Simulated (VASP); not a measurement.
Wanted: the native input for a VASP 6.6.1 run.

| Property | Result |
| --- | --- |
| Task | density of states |
| Functional | PBEsol |
| Potentials or basis | VASP PAW PBE potentials, release 64 (Rb_sv, Cl) |
| Cutoff | 520 eV |
| k mesh | 7 × 7 × 7 |
| Occupations | gaussian, width 0.01 eV |
| Spin | no spin polarisation |
| k mesh for the DOS | 11 × 11 × 11 |
| Further INCAR settings | ALGO = Fast; EDIFF = 1e-07; NBANDS = 15 |

The structure of RbCl lies in POSCAR:

```
Rb Cl
 1.0000000000000000
     3.9359705100000002    0.0000000000000000    0.0000000000000000
     0.0000000000000000    3.9359705100000002    0.0000000000000000
     0.0000000000000000    0.0000000000000000    3.9359705100000002
 Rb  Cl 
   1   1
Cartesian
  0.0000000000000000  0.0000000000000000  0.0000000000000000
  1.9679852549999999  1.9679852549999999  1.9679852549999999
```

Measurements of this composition are mostly on another form, of space group No. 225.

One way to write it, as run:

RbCl.cif

```cif
data_RbCl
_cell_length_a 3.93597051
_cell_length_b 3.93597051
_cell_length_c 3.93597051
_cell_angle_alpha 90.00000000
_cell_angle_beta 90.00000000
_cell_angle_gamma 90.00000000
_space_group_name_H-M_alt 'Pm-3m'
_space_group_name_Hall '-P 4 2 3'
_space_group_IT_number 221
loop_
_space_group_symop_operation_xyz
'x,y,z'
'-x,-y,-z'
'-y,x,z'
'y,-x,-z'
'-x,-y,z'
'x,y,-z'
'y,-x,z'
'-y,x,-z'
'x,-y,-z'
'-x,y,z'
'-y,-x,-z'
'y,x,z'
'-x,y,-z'
'x,-y,z'
'y,x,-z'
'-y,-x,z'
'z,x,y'
'-z,-x,-y'
'z,-y,x'
'-z,y,-x'
'z,-x,-y'
'-z,x,y'
'z,y,-x'
'-z,-y,x'
'-z,x,-y'
'z,-x,y'
'-z,-y,-x'
'z,y,x'
'-z,-x,y'
'z,x,-y'
'-z,y,x'
'z,-y,-x'
'y,z,x'
'-y,-z,-x'
'x,z,-y'
'-x,-z,y'
'-y,z,-x'
'y,-z,x'
'-x,z,y'
'x,-z,-y'
'-y,-z,x'
'y,z,-x'
'-x,-z,-y'
'x,z,y'
'y,-z,-x'
'-y,z,x'
'x,-z,y'
'-x,z,-y'
loop_
_atom_site_label
_atom_site_type_symbol
_atom_site_symmetry_multiplicity
_atom_site_Wyckoff_symbol
_atom_site_fract_x
_atom_site_fract_y
_atom_site_fract_z
_atom_site_occupancy
Rb1 Rb 1 a 0.0000000000 0.0000000000 0.0000000000 1
Cl1 Cl 1 b 0.5000000000 0.5000000000 0.5000000000 1
```

INCAR.step1

```
  ALGO = Fast
  EDIFF = 1E-7
  ENCUT = 520
  GGA = PS
  ISIF = 2
  ISMEAR = 0
  LASPH = T
  LCHARG = T
  LREAL = F
  LWAVE = F
  NBANDS = 15
  NELM = 80
  PREC = Accurate
  SIGMA = 0.01
```

KPOINTS.step1

```
k-points
0
Gamma
  7 7 7
```

INCAR.step2

```
  ALGO = Fast
  EDIFF = 1E-7
  ENCUT = 520
  GGA = PS
  ICHARG = 11
  ISIF = 2
  ISMEAR = -5
  LASPH = T
  LCHARG = F
  LORBIT = 11
  LREAL = F
  LWAVE = F
  NBANDS = 15
  NEDOS = 1001
  NELM = 80
  PREC = Accurate
  SIGMA = 0.01
```

KPOINTS.step2

```
k-points
0
Gamma
  11 11 11
```

Potentials or basis: VASP PAW PBE potentials, release 64 (Rb_sv, Cl).

Run with:

```console
$ ase convert -i cif -o vasp RbCl.cif POSCAR
$ cat potpaw_PBE.64/Rb_sv/POTCAR potpaw_PBE.64/Cl/POTCAR > POTCAR
$ cp INCAR.step1 INCAR
$ cp KPOINTS.step1 KPOINTS
$ mpirun -np 1 vasp_std > vasp.out
$ cp INCAR.step2 INCAR
$ cp KPOINTS.step2 KPOINTS
$ mpirun -np 1 vasp_std > vasp.out
```

It gave:

* Valence electrons inside the program's atomic spheres: Rb 7.31; Cl 5.11

Run time: 45 s on 1 thread of Intel(R) Xeon(R) Platinum 8488C (Sapphire Rapids), on a shared host, peak memory 0.18 GiB.
